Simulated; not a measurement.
**Bands of Ca3GeN**

```yaml
crystal:
  lattice:
    - [4.75730, 0.00000, 0.00000]
    - [0.00000, 4.75730, 0.00000]
    - [0.00000, 0.00000, 4.75730]
  atoms:
    - { symbol: Ca, position: [0.00000, 0.50000, 0.50000] }
    - { symbol: Ca, position: [0.50000, 0.00000, 0.50000] }
    - { symbol: Ca, position: [0.50000, 0.50000, 0.00000] }
    - { symbol: Ge, position: [0.00000, 0.00000, 0.00000] }
    - { symbol: N, position: [0.50000, 0.50000, 0.50000] }
```

Atoms are numbered in the order listed.

Conventional cell: a = 4.757 Å, b = 4.757 Å, c = 4.757 Å, α = 90.00°, β = 90.00°, γ = 90.00°. Ca (atom 1) is surrounded by 2 N at 2.38 Å. Ge (atom 4) is surrounded by 12 Ca at 3.36 Å. N (atom 5) has 6 Ca at 2.38 Å as nearest neighbours.

The cell is COD entry 1527231, as deposited and not checked against the literature; nothing was relaxed.

The calculation used an electronic-structure code, DFT, PBE, all-electron LAPW, scalar-relativistic.

Numerical set-up: a Γ-centred 5×5×5 k mesh, Fermi–Dirac smearing of 0.02 eV, basis error target 1 meV/atom, no spin polarisation.

Points in fractions of the reciprocal vectors of this cell: Γ (0, 0, 0), X (0, 0.5, 0), M (0.5, 0.5, 0), R (0.5, 0.5, 0.5). The path joins them by straight lines in the order Γ–X–M–Γ–R–X–R–M; legs that retrace an earlier one aren't tabulated. Energies are in eV from the Fermi level.

Is there a gap?

none: with an odd electron count and no spin polarisation the bands can't all be full, a metal in this set-up (spin order or a larger cell could open a gap).

List the levels between -20 and 4 eV at the symmetry points.


Γ: -12.03, -7.40, -0.64 (×3), 1.11 (×3), 1.19 (×2), 2.21 (×3), 2.59
X: -11.62, -7.02, -2.06, -1.68, -0.69 (×2), 0.02 (×2), 2.29, 2.78, 3.29, 3.83
M: -11.23, -6.78, -2.51 (×2), -0.94, -0.74 (×2), -0.13, 3.18, 3.55 (×2), 3.85 (×2)
R: -10.85, -6.79, -2.33 (×3), -0.68 (×3), 2.86 (×3)

Time and hardware: the run behind this (5 atoms in its input) took 18 s of wall time on 2 threads (processor not recorded). The program was a development build.
